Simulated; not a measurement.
# FeP (Pnma): further runs

One crystal, FeP, is run at these levels: PBE; tasks: single point.

Everything below comes from runs of the program. Logs are shortened: lines on timing, memory, paths and dates and some standing lists are left out, and cuts for length are marked.

## 1. The structure

The structure is orthorhombic, space group Pnma (No. 62). Conventional cell: a = 5.187 Å, b = 3.093 Å, c = 5.793 Å, α = 90.00°, β = 90.00°, γ = 90.00°. Fe (site symmetry m) has 6 P at 2.26 to 2.35 Å as nearest neighbours. P (site symmetry m) is surrounded by 6 Fe at 2.26 to 2.35 Å.

## 2. Single point, PBE

The input, input.yaml:

```yaml
crystal:
  lattice:
    - [5.187, 0.0, 0.0]
    - [0.0, 3.093, 0.0]
    - [0.0, 0.0, 5.793]
  atoms:
    - { symbol: Fe, position: [0.495, 0.75, 0.3] }
    - { symbol: Fe, position: [0.505, 0.25, 0.7] }
    - { symbol: Fe, position: [0.005, 0.25, 0.8] }
    - { symbol: Fe, position: [0.995, 0.75, 0.2] }
    - { symbol: P, position: [0.31, 0.75, 0.93] }
    - { symbol: P, position: [0.69, 0.25, 0.07] }
    - { symbol: P, position: [0.19, 0.25, 0.43] }
    - { symbol: P, position: [0.81, 0.75, 0.57] }
hamiltonian:
  xc: pbe
  pseudopotentials: { kind: paw }
kpoints:
  mp_grid: { grid: [5, 9, 5] }
scf:
  occupations: { method: fermi_dirac, width: 0.05 }
output:
  forces: true
  stress: true
  eigenvalues: true
  write_density: true
  write_potential: true
  elf: true
  volumetric_format: npy
```

Potentials or basis: built-in PAW.

Started as:

```console
> dft run input.yaml --threads 4 --pin off --max-ram 11264MiB --backend cpu --events-out ev --progress --plain --runs-dir out
```

Log:

```text
Warning: RAYON_NUM_THREADS=4 ignored (pool sized by the plan → 4); use --threads N
Engine: dft, aarch64-unknown-linux-gnu
Pseudopotentials: kind: paw
Pseudopotential: Fe, paw, valence charge 16, recommended cutoff 420 eV (normal), Fe.paw
Pseudopotential: P, paw, valence charge 5, recommended cutoff 420 eV (normal), P.paw
Functional definition: PBE
  parameter kappa = 0.804
  parameter beta = 0.06672455060314922
  exchange = pbe_x(kappa = kappa, mu = beta*pi^2/3)
  correlation = pbe_c(beta = beta)
Crystal: 8 atoms, lattice volume = 92.939 Å³
Basis set: ecut = 420 eV, 1817 PW (Γ), exchange–correlation on 72×48×80 points (8 copies of the dense FFT grid, shifted against one another)
Bands: 51, of which v1, the nominal top of the filled ones, is band 42 counted from 1 (41 counted from 0)
Symmetry: 8 space group operations
Space group: Pnma (ITA 62), of the structure as read, at distance tolerance 4.5e-5 Å
k-points: 45 of 225
Non-local potential: Fe, projectors of the file, l = 0: 3, l = 1: 2, l = 2: 3, l = 3: 1
Non-local potential: P, projectors of the file, l = 0: 2, l = 1: 2, l = 2: 2
PAW form: soft (Blöchl's): semilocal exchange-correlation on the pseudo side does not see the compensation charge
PAW one-centre angular grid: Fe, 590 points (default); XC on 64 Gauss nodes
PAW one-centre angular grid: P, 110 points (default); XC on 64 Gauss nodes
Initial density: superposition of atomic densities (neutral atoms: chi_scale 0, normalization atom), corrected by the library's trained network
Initial wavefunctions: pseudopotential atomic-orbital guess
Functional: x = pbe(κ = 0.804, μ = 0.2195149727645171), c = pbe(β = 0.06672455060314922)
SCF iter   1: F=—  HF=-20949.467437 eV  |F-HF|=—  |Δ(HF+E_count)|=         —  Δρ=3.89e-3  dr2=4.54e-3  ethr=1.77e-3  ⟨swp⟩=6.8  Hψ=8975  notcnv=0  defer=2
preconditioner: auto → Kerker (q_TF=auto, 2.683 Å⁻¹)  [metal: Δε(μ)=0.016 eV  Ē_g=6.297 eV  σ=0.050 eV  W_gap=0.08  n_scr=38 (ndim 8)  ℏωp=27.8 eV  f_vac=0.000  D(μ)=8.54/eV (n_scr^D=104)]
SCF iter   2: F=—  HF=-20949.466438 eV  |F-HF|=—  |Δ(HF+E_count)|=   9.99e-4  Δρ=2.12e-3  dr2=1.78e-3  ethr=5.41e-6  ⟨swp⟩=2.1  Hψ=3914  notcnv=0  defer=17
SCF iter   3: F=—  HF=-20949.466713 eV  |F-HF|=—  |Δ(HF+E_count)|=   2.75e-4  Δρ=6.17e-4  dr2=1.89e-4  ethr=2.11e-6  ⟨swp⟩=2.0  Hψ=3080  notcnv=0  defer=17
SCF iter   4: F=—  HF=-20949.466697 eV  |F-HF|=—  |Δ(HF+E_count)|=   1.63e-5  Δρ=1.79e-4  dr2=1.83e-5  ethr=2.25e-7  ⟨swp⟩=2.2  Hψ=3168  notcnv=0  defer=17
SCF iter   5: F=—  HF=-20949.466740 eV  |F-HF|=—  |Δ(HF+E_count)|=   4.34e-5  Δρ=8.41e-5  dr2=4.84e-6  ethr=2.18e-8  ⟨swp⟩=2.5  Hψ=3259  notcnv=0  defer=17
SCF iter   6: F=-20949.466740 eV  HF=-20949.466740 eV  |F-HF|=1.15e-9  |Δ(HF+E_count)|=   2.68e-7  Δρ=1.05e-5  dr2=4.34e-8  ethr=1.19e-10  ⟨swp⟩=11.3  Hψ=17107  notcnv=0
SCF 1 converged in 6 iterations: F = -20949.466740 eV  dr2 = 4.34e-8
SCF converged after 6 iterations
Free energy (F): -20949.466740 eV
Harris-Foulkes:  -20949.466740 eV  (|F-HF|=1.15e-9)
Internal energy: -20949.397504 eV  (E = F + TS)
E sigma→0 (E₀):  -20949.432122 eV
Entropy (-TS):   -0.069235 eV (-8.654 meV/atom)
Fermi energy:    16.164929 eV
--- Per-component energies (eV) ---
  E_band       = -825.149614
  E_kinetic    = 1721.397950
  E_local      = -10560.852114  (includes V_loc(G=0)·N_el)
  E_nonlocal   = 987.508428
  E_hartree    = 4554.377733
  E_xc         = -730.688711
  E_vxc        = -868.471499  (∫ρ·V_xc dr)
  E_paw        = -7734.416273  (= ΣΔE_a)
  E_vpaw       = -1213.488632  (= ΣTr[D̂ρ^β])
  E_aug_tail   = 0.003505  (compensation charges beyond the density's cutoff)
  E_ewald      = -9186.728022
  E_smearing   = -0.069235  (= −TS)
  E_closure    = -0.000000  (closes the sum)
  Σ components = -20949.466740   (vs F -20949.466740, Δ=0.00e0)
--- Forces (eV/Å), atoms counted from 1 ---
  atom   1  Fe     0.17027083     0.00000000    -0.28491559
  atom   2  Fe    -0.17027083     0.00000000     0.28491559
  atom   3  Fe    -0.17027083     0.00000000    -0.28491559
  atom   4  Fe     0.17027083     0.00000000     0.28491559
  atom   5  P     -0.07099997     0.00000000     0.14960760
  atom   6  P      0.07099997     0.00000000    -0.14960760
  atom   7  P      0.07099997     0.00000000     0.14960760
  atom   8  P     -0.07099997     0.00000000    -0.14960760
  max |Σ_I F_I| component: 5.55e-17 eV/Å
--- Stress (GPa, compression-positive) ---
       -7.423165       0.000000       0.000000
        0.000000      -5.103987       0.000000
        0.000000       0.000000      -6.764684
  P = ⅓ Tr σ = -6.4306 GPa (-64.306 kbar)
--- Band table (eV; the first three rows and the last of 45) ---
  k-point 0: bands = ["-70.6037", "-70.5966", "-70.5900", "-70.5829", "-36.8399", "-36.8326", "-36.7202", "-36.7118", "-36.6989", "-36.6844", "-36.6780", "-36.6747", "-36.6637", "-36.6417", "-36.6177", "-36.6009", "1.2631", "3.6229", "5.5145", "5.5920", "8.8186", "8.8469", "10.9415", "11.4070", "11.6916", "12.5184", "12.7288", "12.8353", "13.0517", "13.4579", "13.9208", "14.0324", "14.5568", "14.6818", "14.7324", "14.7671", "15.1531", "15.2949", "15.3106", "15.5964", "15.6574", "15.9526", "16.0736", "16.6949", "17.8382", "17.8912", "19.0772", "19.2127", "19.5073", "19.6948", "20.4038"]
  k-point 1: bands = ["-70.6032", "-70.5978", "-70.5888", "-70.5834", "-36.8392", "-36.8333", "-36.7196", "-36.7130", "-36.6980", "-36.6873", "-36.6751", "-36.6713", "-36.6646", "-36.6450", "-36.6157", "-36.6024", "1.4140", "3.2368", "5.6375", "5.6771", "8.4463", "9.7207", "10.2386", "11.5129", "11.9515", "12.5828", "12.8392", "12.8539", "13.1626", "13.4466", "13.8391", "14.0078", "14.4377", "14.5347", "14.5575", "14.8217", "15.0105", "15.0996", "15.2023", "15.5865", "15.8461", "15.9157", "16.4017", "16.7912", "17.7342", "17.9951", "18.8328", "19.3300", "19.3785", "19.9750", "20.1066"]
  k-point 2: bands = ["-70.6019", "-70.6000", "-70.5866", "-70.5847", "-36.8373", "-36.8351", "-36.7179", "-36.7155", "-36.6954", "-36.6917", "-36.6708", "-36.6671", "-36.6629", "-36.6531", "-36.6113", "-36.6064", "1.8497", "2.5091", "5.7439", "5.8055", "8.6215", "9.2933", "10.9084", "11.7248", "11.8686", "12.7356", "12.7487", "12.8515", "13.2531", "13.3501", "13.6567", "14.0398", "14.1638", "14.2453", "14.5610", "14.7692", "14.8485", "14.9456", "15.3015", "15.6070", "15.6825", "15.7871", "17.0458", "17.2831", "17.3883", "18.1427", "18.3545", "19.0099", "19.7550", "19.8610", "20.7174"]
  k-point 44: bands = ["-70.5942", "-70.5938", "-70.5898", "-70.5894", "-36.7909", "-36.7906", "-36.7541", "-36.7538", "-36.7163", "-36.7158", "-36.7095", "-36.7091", "-36.6338", "-36.6322", "-36.6239", "-36.6224", "4.7144", "4.8878", "5.4973", "5.5501", "8.7810", "8.8624", "9.4776", "9.5821", "12.0321", "12.2550", "12.3225", "12.4506", "12.7607", "12.8052", "12.9335", "12.9920", "14.1479", "14.2692", "14.5135", "14.6248", "15.4135", "15.4729", "15.5742", "15.6172", "16.0648", "16.0991", "16.2041", "16.2193", "17.6833", "18.0118", "18.3171", "18.8306", "18.9693", "19.3726", "19.5437"]
```

Run time: 4.5 s. Hardware: 4 threads of Arm Neoverse V1, shared host; peak memory 0.52 GiB.

Results:

| Item | Value |
| --- | --- |
| Free energy | -20949.4667 eV |
| Pressure | -6.4 GPa |
| Largest force | 0.332 eV/Å |
| Band gap on the k mesh | none (metal or under the smearing width) |

Forces on the atoms (eV/Å):
```
Fe   0.170  0.000 -0.285
Fe  -0.170  0.000  0.285
Fe  -0.170  0.000 -0.285
Fe   0.170  0.000  0.285
P   -0.071  0.000  0.150
P    0.071  0.000 -0.150
P    0.071  0.000  0.150
P   -0.071  0.000 -0.150
```

Spin polarisation is off, so any magnetic state and its effect on volume and gap are missing.

## 3. Single point, PBE, collinear spin, ferromagnetic start

input.yaml, as its differences from that of step 2:

```diff
@@ -6,6 +6,6 @@
   atoms:
-    - { symbol: Fe, position: [0.495, 0.75, 0.3] }
-    - { symbol: Fe, position: [0.505, 0.25, 0.7] }
-    - { symbol: Fe, position: [0.005, 0.25, 0.8] }
-    - { symbol: Fe, position: [0.995, 0.75, 0.2] }
+    - { symbol: Fe, position: [0.495, 0.75, 0.3], spin: 3.0 }
+    - { symbol: Fe, position: [0.505, 0.25, 0.7], spin: 3.0 }
+    - { symbol: Fe, position: [0.005, 0.25, 0.8], spin: 3.0 }
+    - { symbol: Fe, position: [0.995, 0.75, 0.2], spin: 3.0 }
     - { symbol: P, position: [0.31, 0.75, 0.93] }
@@ -17,2 +17,4 @@
   pseudopotentials: { kind: paw }
+magnetization:
+  spin_polarized: true
 kpoints:
```

Potentials or basis: built-in PAW.

Started as:

```console
> dft run input.yaml --threads 4 --pin off --max-ram 11264MiB --backend cpu --events-out ev --progress --plain --runs-dir out
```

Log:

```text
Warning: RAYON_NUM_THREADS=4 ignored (pool sized by the plan → 4); use --threads N
Engine: dft, aarch64-unknown-linux-gnu
Pseudopotentials: kind: paw
Pseudopotential: Fe, paw, valence charge 16, recommended cutoff 420 eV (normal), Fe.paw
Pseudopotential: P, paw, valence charge 5, recommended cutoff 420 eV (normal), P.paw
Functional definition: PBE
[... 72 lines left out ...]
  atom   8  P     -0.09792962     0.00000000    -0.16022423
  max |Σ_I F_I| component: 5.55e-17 eV/Å
--- Stress (GPa, compression-positive) ---
       -5.616428       0.000000       0.000000
        0.000000      -4.711825       0.000000
        0.000000       0.000000      -6.454474
  P = ⅓ Tr σ = -5.5942 GPa (-55.942 kbar)
--- Band table (eV; the first three rows and the last of 90) ---
  k-point 0 ↑: bands = ["-70.8820", "-70.8750", "-70.8685", "-70.8615", "-37.0945", "-37.0804", "-37.0741", "-37.0625", "-37.0602", "-37.0532", "-36.9930", "-36.9636", "-36.8619", "-36.8221", "-36.7875", "-36.7684", "1.2792", "3.6456", "5.5171", "5.6186", "8.8131", "8.8250", "10.9280", "11.4179", "11.5507", "12.4317", "12.5789", "12.7309", "12.7595", "13.2770", "13.8184", "13.8788", "14.3712", "14.4339", "14.4748", "14.4829", "14.9891", "15.1426", "15.2494", "15.4549", "15.4754", "15.8188", "15.8744", "16.5020", "17.6326", "17.7480", "19.0799", "19.1960", "19.4607", "19.6270", "20.2570", "21.6180", "21.7962", "22.7461", "22.9190", "24.3799", "24.6060", "24.8471"]
  k-point 1 ↑: bands = ["-70.8815", "-70.8762", "-70.8673", "-70.8619", "-37.0936", "-37.0832", "-37.0713", "-37.0617", "-37.0610", "-37.0542", "-36.9902", "-36.9666", "-36.8582", "-36.8267", "-36.7846", "-36.7697", "1.4303", "3.2573", "5.6626", "5.6832", "8.4345", "9.7021", "10.2183", "11.5007", "11.7994", "12.4974", "12.6911", "12.7778", "12.8561", "13.2874", "13.6778", "13.9100", "14.1875", "14.3216", "14.3606", "14.6975", "14.7746", "14.9286", "15.0413", "15.4553", "15.7045", "15.7079", "16.2816", "16.5895", "17.5347", "17.8638", "18.7752", "19.2431", "19.3583", "19.8352", "20.0672", "21.5121", "22.1036", "22.7041", "23.2421", "24.1059", "24.1731", "24.9777"]
  k-point 2 ↑: bands = ["-70.8802", "-70.8783", "-70.8652", "-70.8632", "-37.0912", "-37.0875", "-37.0671", "-37.0635", "-37.0595", "-37.0567", "-36.9832", "-36.9742", "-36.8489", "-36.8372", "-36.7789", "-36.7735", "1.8667", "2.5275", "5.7644", "5.8188", "8.6088", "9.2777", "10.8610", "11.6020", "11.8249", "12.6542", "12.7035", "12.7740", "13.0414", "13.0744", "13.4225", "13.7694", "14.0855", "14.1442", "14.3982", "14.5893", "14.6903", "14.7751", "15.0584", "15.3705", "15.5497", "15.6513", "16.8316", "17.1775", "17.1781", "18.0556", "18.2499", "18.9310", "19.6127", "19.7880", "20.6856", "21.1956", "22.2842", "22.6011", "23.5078", "23.5335", "24.2491", "24.3917"]
  k-point 44 ↓: bands = ["-70.3413", "-70.3409", "-70.3369", "-70.3365", "-36.5626", "-36.5621", "-36.5265", "-36.5259", "-36.4728", "-36.4708", "-36.4613", "-36.4597", "-36.3658", "-36.3650", "-36.3601", "-36.3593", "4.7109", "4.8841", "5.4962", "5.5490", "8.7937", "8.8753", "9.4924", "9.5988", "12.0731", "12.3093", "12.3678", "12.4971", "12.8282", "12.8686", "13.0039", "13.0623", "14.2504", "14.3783", "14.6323", "14.7462", "15.5697", "15.6307", "15.7434", "15.7833", "16.5246", "16.5553", "16.6551", "16.6606", "17.7996", "18.1177", "18.4056", "18.9069", "19.0644", "19.4556", "19.6116", "20.1310", "21.2932", "21.5801", "22.1002", "22.4059", "23.2240", "23.5151"]
```

rho_z.tsv:

```text
# z_ang	rho[e/angstrom^3]	rho_spin[e/angstrom^3]
# format = dft-planar-average/11
# lattice	5.187000000	0.000000000	0.000000000
# lattice	0.000000000	3.093000000	0.000000000
# lattice	0.000000000	0.000000000	5.793000000
# sites	8
# site	26	2.567565000	2.319750000	1.737900000
# site	26	2.619435000	0.773250000	4.055100000
# site	26	0.025935000	0.773250000	4.634400000
# site	26	5.161065000	2.319750000	1.158600000
# site	15	1.607970000	2.319750000	5.387490000
# site	15	3.579030000	0.773250000	0.405510000
# site	15	0.985530000	0.773250000	2.490990000
# site	15	4.201470000	2.319750000	3.302010000
0.000000	3.838629e-1	-2.533572e-3
0.144825	3.836483e-1	-2.252913e-3
0.289650	3.875224e-1	-1.527373e-3
0.434475	4.184245e-1	1.039272e-4
0.579300	5.178439e-1	3.142967e-3
0.724125	7.232817e-1	8.714138e-3
[... 32 lines left out ...]
5.503350	3.875224e-1	-1.527373e-3
5.648175	3.836483e-1	-2.252913e-3
```

Run time: 15 s. Hardware: 4 threads of Arm Neoverse V1, shared host; peak memory 0.69 GiB.

Results:

- Free energy: -20949.5775 eV
- Pressure: -5.6 GPa
- Largest force: 0.244 eV/Å
- Band gap on the k mesh: none (metal or under the smearing width)
- Net moment: 1.71 μB per cell
- Absolute moment: 2.07 μB per cell
- Site moments: Fe +0.45; P -0.02 μB

Forces in eV/Å, atoms in the order of the input:
```
Fe   0.203  0.000 -0.136
Fe  -0.203  0.000  0.136
Fe  -0.203  0.000 -0.136
Fe   0.203  0.000  0.136
P   -0.098  0.000  0.160
P    0.098  0.000 -0.160
P    0.098  0.000  0.160
P   -0.098  0.000 -0.160
```

Stress tensor (GPa, compression positive):
```
-5.62  0.00  0.00
 0.00 -4.71  0.00
 0.00  0.00 -6.45
```

Levels at points of the mesh, in eV from the Fermi level:
Spin up:
```csv
k point,band 40,band 41,band 42,band 43,band 44,band 45,band 46,band 47
"(0.00, 0.00, 0.00)",-0.83,-0.81,-0.46,-0.41,0.22,1.35,1.47,2.80
```
Spin down:
```
           k point  band 39  band 40  band 41  band 42  band 43  band 44  band 45  band 46
(0.00, 0.00, 0.00)    -0.89    -0.55    -0.50    -0.18    -0.01     0.65     1.77     1.80
```

Caveat: the magnetic or orbital state may not be the lowest; only a ferromagnetic start was run, and an antiferromagnetic order may lie lower in energy.

(Continued in part 2 of 2.)
